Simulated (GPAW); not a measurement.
# TaTi (Cmmm) in GPAW: notebook, part 2 of 2

GPAW 26.7.0.

### Step 3. Relaxation of cell and atoms, PBEsol, target pressure 30 GPa, at which the enthalpy is minimised

Input file run.py:

```python
from ase import Atoms
from ase.filters import FrechetCellFilter
from ase.io import write
from ase.optimize import BFGS
from ase.units import GPa
from gpaw import GPAW, PW, setup_paths

setup_paths.insert(0, '.')

atoms = Atoms(['Ta', 'Ti'],
              cell=[[1.632875675, -2.29749265, 0.0],
                    [1.632875675, 2.29749265, 0.0],
                    [0.0, 0.0, 4.68412869]],
              scaled_positions=[[0.0, 0.0, 0.0],
                                [0.5, 0.5, 0.5]],
              pbc=True)

calc = GPAW(mode=PW(600),
            xc='PBEsol',
            kpts={'size': (7, 7, 4), 'gamma': True},
            occupations={'name': 'fermi-dirac', 'width': 0.05},
            nbands=25,
            convergence={'density': 1e-05, 'forces': 0.0001},
            maxiter=150,
            txt='gpaw.txt')
atoms.calc = calc
opt = BFGS(FrechetCellFilter(atoms, scalar_pressure=30 * GPa), trajectory='relax.traj', logfile='-')
done = opt.run(fmax=0.02, steps=60)
calc.write('gs.gpw')
write('result.traj', atoms)
print('Converged:', done)
print('Cell:', atoms.cell.cellpar().round(4))
print('Volume:', round(atoms.get_volume(), 4))
print(atoms.get_scaled_positions().round(5))
```

Potentials or basis: PAW data sets generated in the run's folder for this functional, pw.

On the command line:

```bash
$ gpaw-setup -f PBEsol Ta Ti
$ OMP_NUM_THREADS=1 python run.py
```

gpaw.txt:

```text
__  _  _
 | _ |_)|_||  |
 |__||  | ||/\| - 26.7.0

Input parameters:
  mode=PW(ecut=600.0),
  convergence={'density': 1e-05, 'forces': 0.0001},
  kpts=MonkhorstPack(size=(7, 7, 4), gamma=True),
  maxiter=150,
  nbands=25,
  occupations=Occupations(name='fermi-dirac', width=0.05),
  xc=XC(name='PBEsol')

Diagonalizing LCAO Hamiltonian
Converting LCAO to pw mode

           Ti

       Ta

Atoms  # Å, Bohr magnetons
|   | symbol |        x |        y |        z |    initial magnetic moments |
|---|--------|----------|----------|----------|-----------------------------|
| 0 |     Ta | 0.000000 | 0.000000 | 0.000000 | ( 0.0000,  0.0000,  0.0000) |
| 1 |     Ti | 1.632876 | 0.000000 | 2.342064 | ( 0.0000,  0.0000,  0.0000) |

Unit cell  # Å
| periodic |        x |         y |        z |  lengths |     angles |
|----------|----------|-----------|----------|----------|------------|
|      yes | 1.632876 | -2.297493 | 0.000000 | 2.818644 |  90.000000 |
|      yes | 1.632876 |  2.297493 | 0.000000 | 2.818644 |  90.000000 |
|      yes | 0.000000 |  0.000000 | 4.684129 | 4.684129 | 109.195605 |

Number of symmetries: 8
Symmetry operations  # r_c * U_cc + t_c -> r_c
|   | kind |            matrix            |
|---|------|------------------------------|
| 0 |  E   |  1, 0, 0,  0, 1, 0,  0, 0, 1 |
| 1 |  σ   |  1, 0, 0,  0, 1, 0,  0, 0,-1 |
| 2 |  σ   |  0, 1, 0,  1, 0, 0,  0, 0, 1 |
| 3 |  C2  |  0, 1, 0,  1, 0, 0,  0, 0,-1 |
| 4 |  σ   |  0,-1, 0, -1, 0, 0,  0, 0, 1 |
| 5 |  C2  |  0,-1, 0, -1, 0, 0,  0, 0,-1 |
| 6 |  C2  | -1, 0, 0,  0,-1, 0,  0, 0, 1 |
| 7 |  i   | -1, 0, 0,  0,-1, 0,  0, 0,-1 |
[... 193 lines left out ...]
No gap
No difference between direct/indirect transitions

Stress tensor  # eV/Ang^3
|        x |        y |        z |
|----------|----------|----------|
| 0.025666 | 0.000000 | 0.000000 |
| 0.000000 | 0.017054 | 0.000000 |
| 0.000000 | 0.000000 | 0.034174 |

Forces  # eV/Ang
|       x |       y |       z |
|---------|---------|---------|
| 0.00000 | 0.00000 | 0.00000 |  # Ta   0
| 0.00000 | 0.00000 | 0.00000 |  # Ti   1

Interpolating wave functions to new cell

           Ti

       Ta

Atoms  # Å, Bohr magnetons
|   | symbol |        x |         y |        z |    initial magnetic moments |
|---|--------|----------|-----------|----------|-----------------------------|
| 0 |     Ta | 0.000000 |  0.000000 | 0.000000 | ( 0.0000,  0.0000,  0.0000) |
| 1 |     Ti | 1.589816 | -0.000000 | 2.277869 | ( 0.0000,  0.0000,  0.0000) |

Unit cell  # Å
| periodic |        x |         y |        z |  lengths |     angles |
|----------|----------|-----------|----------|----------|------------|
|      yes | 1.589816 | -2.239326 | 0.000000 | 2.746288 |  90.000000 |
|      yes | 1.589816 |  2.239326 | 0.000000 | 2.746288 |  90.000000 |
|      yes | 0.000000 |  0.000000 | 4.555738 | 4.555738 | 109.254089 |

Number of symmetries: 8
Symmetry operations  # r_c * U_cc + t_c -> r_c
|   | kind |            matrix            |
|---|------|------------------------------|
| 0 |  E   |  1, 0, 0,  0, 1, 0,  0, 0, 1 |
| 1 |  σ   |  1, 0, 0,  0, 1, 0,  0, 0,-1 |
| 2 |  σ   |  0, 1, 0,  1, 0, 0,  0, 0, 1 |
| 3 |  C2  |  0, 1, 0,  1, 0, 0,  0, 0,-1 |
| 4 |  σ   |  0,-1, 0, -1, 0, 0,  0, 0, 1 |
| 5 |  C2  |  0,-1, 0, -1, 0, 0,  0, 0,-1 |
| 6 |  C2  | -1, 0, 0,  0,-1, 0,  0, 0, 1 |
| 7 |  i   | -1, 0, 0,  0,-1, 0,  0, 0,-1 |
[... 615 lines left out ...]
SCF iterations
|iter     | |      energy | eigst |  dens |force |
|---------|-|-------------|-------|-------|------|
|iter:   1| |  -17.208923 | -1.92 |       |      |
|iter:   2| |  -17.208605 | -4.84 | -2.49 |      |
|iter:   3| |  -17.207766c| -4.43 | -2.55 |      |
|iter:   4| |  -17.207564c| -4.68 | -2.71 |      |
|iter:   5| |  -17.207597c| -6.19 | -3.38 |      |
|iter:   6| |  -17.207634c| -6.61 | -3.62 |      |
|iter:   7| |  -17.207640c| -7.69c| -4.16 |      |
|iter:   8| |  -17.207640c| -8.22c| -5.02c|      |
|iter:   9| |  -17.207640c| -9.01c| -5.60c| -infc|

Converged in 9 steps
Energy contributions relative to reference atoms: (reference = -447243.887957)

Energy contributions:
  Kinetic:          36.611324
  Coulomb:         -30.645570
  Zero:             -0.293952
  External:          0.000000
  Xc:              -22.863185
  Entropy:          -0.032514
  Spinorbit:         0.000000
  ----------------------------
  Free energy:     -17.223897
  Extrapolated:    -17.207640
[... 31 lines left out ...]
Stress tensor  # eV/Ang^3
|         x |         y |         z |
|-----------|-----------|-----------|
| -0.193667 |  0.000000 |  0.000000 |
|  0.000000 | -0.200604 |  0.000000 |
|  0.000000 |  0.000000 | -0.169669 |

Forces  # eV/Ang
|       x |       y |       z |
|---------|---------|---------|
| 0.00000 | 0.00000 | 0.00000 |  # Ta   0
| 0.00000 | 0.00000 | 0.00000 |  # Ti   1

Interpolating wave functions to new cell

           Ti
[... 241 lines left out ...]
Atoms  # Å, Bohr magnetons
|   | symbol |         x |         y |         z |    initial magnetic moments |
|---|--------|-----------|-----------|-----------|-----------------------------|
| 0 |     Ta | -0.000000 | -0.000000 | -0.000000 | ( 0.0000,  0.0000,  0.0000) |
| 1 |     Ti |  1.564550 | -0.000000 |  2.147094 | ( 0.0000,  0.0000,  0.0000) |

Unit cell  # Å
| periodic |        x |         y |         z |  lengths |     angles |
|----------|----------|-----------|-----------|----------|------------|
|      yes | 1.564550 | -2.232358 |  0.000000 | 2.726030 |  90.000000 |
|      yes | 1.564550 |  2.232358 | -0.000000 | 2.726030 |  90.000000 |
|      yes | 0.000000 |  0.000000 |  4.294187 | 4.294187 | 109.950542 |

Number of symmetries: 8
Symmetry operations  # r_c * U_cc + t_c -> r_c
|   | kind |            matrix            |
|---|------|------------------------------|
| 0 |  E   |  1, 0, 0,  0, 1, 0,  0, 0, 1 |
| 1 |  σ   |  1, 0, 0,  0, 1, 0,  0, 0,-1 |
| 2 |  σ   |  0, 1, 0,  1, 0, 0,  0, 0, 1 |
| 3 |  C2  |  0, 1, 0,  1, 0, 0,  0, 0,-1 |
| 4 |  σ   |  0,-1, 0, -1, 0, 0,  0, 0, 1 |
| 5 |  C2  |  0,-1, 0, -1, 0, 0,  0, 0,-1 |
| 6 |  C2  | -1, 0, 0,  0,-1, 0,  0, 0, 1 |
| 7 |  i   | -1, 0, 0,  0,-1, 0,  0, 0,-1 |
[... 214 lines left out ...]
Atoms  # Å, Bohr magnetons
|   | symbol |         x |         y |         z |    initial magnetic moments |
|---|--------|-----------|-----------|-----------|-----------------------------|
| 0 |     Ta | -0.000000 | -0.000000 | -0.000000 | ( 0.0000,  0.0000,  0.0000) |
| 1 |     Ti |  1.560583 | -0.000000 |  2.146481 | ( 0.0000,  0.0000,  0.0000) |

Unit cell  # Å
| periodic |        x |         y |        z |  lengths |     angles |
|----------|----------|-----------|----------|----------|------------|
|      yes | 1.560583 | -2.222588 | 0.000000 | 2.715753 |  90.000000 |
|      yes | 1.560583 |  2.222588 | 0.000000 | 2.715753 |  90.000000 |
|      yes | 0.000000 |  0.000000 | 4.292962 | 4.292962 | 109.851012 |

Number of symmetries: 8
Symmetry operations  # r_c * U_cc + t_c -> r_c
|   | kind |            matrix            |
|---|------|------------------------------|
| 0 |  E   |  1, 0, 0,  0, 1, 0,  0, 0, 1 |
| 1 |  σ   |  1, 0, 0,  0, 1, 0,  0, 0,-1 |
| 2 |  σ   |  0, 1, 0,  1, 0, 0,  0, 0, 1 |
| 3 |  C2  |  0, 1, 0,  1, 0, 0,  0, 0,-1 |
| 4 |  σ   |  0,-1, 0, -1, 0, 0,  0, 0, 1 |
| 5 |  C2  |  0,-1, 0, -1, 0, 0,  0, 0,-1 |
| 6 |  C2  | -1, 0, 0,  0,-1, 0,  0, 0, 1 |
| 7 |  i   | -1, 0, 0,  0,-1, 0,  0, 0,-1 |
[... 668 lines left out ...]
Stress tensor  # eV/Ang^3
|         x |         y |         z |
|-----------|-----------|-----------|
| -0.196812 |  0.000000 |  0.000000 |
|  0.000000 | -0.183335 | -0.000000 |
|  0.000000 | -0.000000 | -0.188183 |

Forces  # eV/Ang
|       x |        y |       z |
|---------|----------|---------|
| 0.00000 | -0.00000 | 0.00000 |  # Ta   0
| 0.00000 |  0.00000 | 0.00000 |  # Ti   1

Interpolating wave functions to new cell

           Ti
[... 459 lines left out ...]
Stress tensor  # eV/Ang^3
|         x |         y |         z |
|-----------|-----------|-----------|
| -0.191624 |  0.000000 |  0.000000 |
|  0.000000 | -0.186128 |  0.000000 |
|  0.000000 |  0.000000 | -0.191893 |

Forces  # eV/Ang
|       x |       y |       z |
|---------|---------|---------|
| 0.00000 | 0.00000 | 0.00000 |  # Ta   0
| 0.00000 | 0.00000 | 0.00000 |  # Ti   1

Interpolating wave functions to new cell

           Ti
[... 163 lines left out ...]
SCF iterations
|iter     | |      energy | eigst |  dens |force |
|---------|-|-------------|-------|-------|------|
|iter:   1| |  -17.235432 | -1.97 |       |      |
|iter:   2| |  -17.235384 | -4.69 | -2.68 |      |
|iter:   3| |  -17.234979c| -4.68 | -2.71 |      |
|iter:   4| |  -17.235500c| -5.32 | -3.27 |      |
|iter:   5| |  -17.234993c| -5.52 | -2.79 |      |
|iter:   6| |  -17.234990c| -7.04 | -3.89 |      |
|iter:   7| |  -17.234991c| -7.45c| -4.45 |      |
|iter:   8| |  -17.234991c| -8.17c| -5.02c|      |
|iter:   9| |  -17.234991c| -9.04c| -5.71c| -infc|

Converged in 9 steps
Energy contributions relative to reference atoms: (reference = -447243.887957)

Energy contributions:
  Kinetic:          36.545110
  Coulomb:         -30.668857
  Zero:             -0.294584
  External:          0.000000
  Xc:              -22.804408
  Entropy:          -0.024504
  Spinorbit:         0.000000
  ----------------------------
  Free energy:     -17.247243
  Extrapolated:    -17.234991
[... 267 lines left out ...]
Stress tensor  # eV/Ang^3
|         x |         y |         z |
|-----------|-----------|-----------|
| -0.187428 |  0.000000 |  0.000000 |
|  0.000000 | -0.187006 |  0.000000 |
|  0.000000 |  0.000000 | -0.187672 |

Forces  # eV/Ang
|       x |       y |       z |
|---------|---------|---------|
| 0.00000 | 0.00000 | 0.00000 |  # Ta   0
| 0.00000 | 0.00000 | 0.00000 |  # Ti   1

# Writing to gs.gpw (mode='')
```

What came out:

* Free energy: -17.2503 eV
* Relaxed volume: 14.76 Å³/atom
* Relaxed cell: a = 2.714 Å, b = 2.714 Å, c = 4.220 Å, α = 90.00°, β = 90.00°, γ = 108.36°
* Space group after relaxing (to 0.05 Å): Cmmm (No. 65)
* Energy change on relaxing (the enthalpy is what falls): +186.3 meV/atom
* Ionic steps: 13
* Pressure after relaxing: 30.0 GPa
* Band gap on the k mesh: none (metal or under the smearing width)

The path:
```csv
step,energy change (eV),largest force (eV/Å),pressure (GPa),volume (Å³)
1,0.0000,0.0000,-4.11,35.15
2,0.0450,0.0000,9.35,32.44
3,0.4414,0.0000,31.71,29.30
4,0.4030,0.0000,30.12,29.48
5,0.3677,0.0000,28.74,29.65
6,0.2918,0.0000,25.85,30.00
7,0.3287,0.0000,27.59,29.78
8,0.3808,0.0000,30.12,29.49
9,0.3848,0.0000,30.35,29.46
10,0.3873,0.0000,30.59,29.44
11,0.3820,0.0000,30.42,29.47
12,0.3756,0.0000,30.16,29.50
13,0.3726,0.0000,30.02,29.51
```

Final structure:
```yaml
crystal:
  lattice:
    - [1.58852, -2.20104, 0.00000]
    - [1.58852, 2.20104, 0.00000]
    - [0.00000, 0.00000, 4.22032]
  atoms:
    - { symbol: Ta, position: [0.00000, 0.00000, 0.00000] }
    - { symbol: Ti, position: [0.50000, 0.50000, 0.50000] }
```

Caveat: the real-space grid changes only in steps as the cell moves; the volume moved by over 15 % at a fixed basis, so the end points are rough.

### Step 4. The reference run

An earlier run on the cell as given: functional PBEsol; potentials or basis PAW data sets generated in the run's folder for this functional; cutoff 600 eV; basis pw; k mesh 10 × 10 × 6; occupations fermi-dirac, width 0.05 eV; no spin polarisation.

* Pressure: -4.4 GPa
* Band gap on the k mesh: none (metal or under the smearing width)

### Step 5. The runs side by side

| task | cell | k mesh | optimizer | fmax | max steps | target pressure | convergence | gap on the mesh (eV) | pressure (GPa) |
| --- | --- | --- | --- | --- | --- | --- | --- | --- | --- |
| relaxation of cell and atoms | relaxed to 20 GPa | 7 × 7 × 4 | BFGS | 0.02 eV/Å | 60 | 20 GPa | density=1e-05 forces=0.0001 | none | 20.0 |
| relaxation of cell and atoms | relaxed to 30 GPa | 7 × 7 × 4 | BFGS | 0.02 eV/Å | 60 | 30 GPa | density=1e-05 forces=0.0001 | none | 30.0 |
| single point | as given | 10 × 10 × 6 | - | - | - | - | - | none | -4.4 |

Alike in all rows: level PBEsol; potentials or basis PAW data sets generated in the run's folder for this functional, pw; no spin polarisation; cutoff (eV) 600; smearing fermi-dirac 0.05 eV.

Caveats: the real-space grid changes only in steps as the cell moves (some runs); the volume moved by over 15 % at a fixed basis, so the end points are rough (some runs).

Total energies depend on the potentials used, so only differences within one code and one set of settings carry meaning.
